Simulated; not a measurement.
**What a change of settings does to a run on MgPd**

The cell is the one relaxed in the Materials Project (mp-506), not relaxed further here; entries there can be hypothetical. The listed cell was then made from it by scaling, straining or moving an atom.

First run: DFT, PBEsol, all-electron LAPW, scalar-relativistic.

Command: `dft run input.yaml --threads 1 --pin off --max-ram 2048MiB --backend cpu --events-out ev --progress --plain --runs-dir out` The run took 11 s on 1 thread of Intel(R) Xeon(R) 6975P-C (Granite Rapids), on a shared host.

```yaml
crystal:
  lattice:
    - [3.1342062186, 0.0, 0.0]
    - [0.0, 3.1342062186, 0.0]
    - [0.0, 0.0, 3.1342062186]
  atoms:
    - { symbol: Mg, position: [0.0, 0.0, 0.0] }
    - { symbol: Pd, position: [0.5, 0.5, 0.5] }
kpoints:
  mp_grid: { grid: [13, 13, 13] }
scf:
  occupations: { method: fermi_dirac, width: 0.08 }
hamiltonian:
  xc: pbesol
  pseudopotentials: { kind: all_electron, lapw: { basis_error: 0.00025 } }
output:
  forces: true
  stress: true
  eigenvalues: true
```

Result: converged; pressure 0.96 GPa; no gap on the k mesh; 8 SCF iterations.

Spin polarisation is left out, and whether a magnetic state lies lower isn't shown here.

A second input differs as follows:

```diff
@@ -11,4 +11,6 @@
 scf:
   occupations: { method: fermi_dirac, width: 0.08 }
+  NELM: 60
+  max_iter: 60
 hamiltonian:
   xc: pbesol
```

Q: What is wrong with it, and what does the program do?

A: The fault is a keyword of another program. The run refused before any iteration. The log ends:
```
12 |   occupations: { method: fermi_dirac, width: 0.08 }
13 |   NELM: 60
   |   ^ unknown field `NELM`, expected one of max_iter, algorithm, n_extra_bands, self_checks, convergence, lower_state_search, omitted_lower_state_checks, lower_solution_reach, mixing, occupations, eigensolver, initial_density, exx
14 |   max_iter: 60
15 | hamiltonian:
   |
```
